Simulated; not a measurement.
# All-electron card of AlCr₂

```
CELL_PARAMETERS angstrom
-1.46539 1.46539 4.31284
1.46539 -1.46539 4.31284
1.46539 1.46539 -4.31284
ATOMIC_POSITIONS crystal
Al 0.00000 0.00000 0.00000
Cr 0.31549 0.31549 0.00000
Cr 0.68451 0.68451 0.00000
```

Atom numbers follow the list: Al1, Cr2, Cr3.

Structure from Materials Project entry mp-1699 (possibly hypothetical), not relaxed further.

Spin polarisation is left out, and whether a magnetic state lies lower isn't shown here.

Methods: DFT, PBEsol, all-electron LAPW, scalar-relativistic; DFT, PBEsol, PAW with the program's default frozen-core files, scalar-relativistic.

For LAPW: a Γ-centred 16×16×16 k mesh, Fermi–Dirac smearing of 0.05 eV, basis error target 1 meV/atom, no spin polarisation. PAW takes a cutoff of 420 eV at this cell (files made with PBE, cores remade for this functional). The runs share mesh, smearing and spin set-up. Values come from LAPW unless marked.

```
Stress xx, yy, zz (compression positive)                                                                               : -2.24, -2.24, -3.04 GPa
Pressure at this cell                                                                                                  : -25.1 kbar
Largest force                                                                                                          : 0.139 eV/Å on Cr2
Löwdin charges (with 0.13 e of the cell spilling out of the atomic basis, so their sizes and signs hang on that basis) : Al1 -0.23, Cr2 0.18 e
Bader charges (from the PAW run)                                                                                       : Al1 +0.81, Cr2 -0.40 e
Volume per atom                                                                                                        : 12.35 Å³
```

(1) Density of states at the Fermi level (0.2 eV bin): what does the calculation give?

(2) Predict this quantity. Band gap.

Results:

(1) 3.20 states/eV per cell.

(2) none: with an odd electron count and no spin polarisation the bands can't all be full, a metal in this set-up (spin order or a larger cell could open a gap).

Of two timed runs behind this (inputs of 3 atoms), the shorter took 47 s of wall time and the longer 2.2 min, on one thread (processor not recorded). Launch command: `dft run input.yaml --threads 1 --pin off --max-ram 4096MiB --backend cpu --events-out ev --progress --plain --runs-dir out`. The program was a development build.
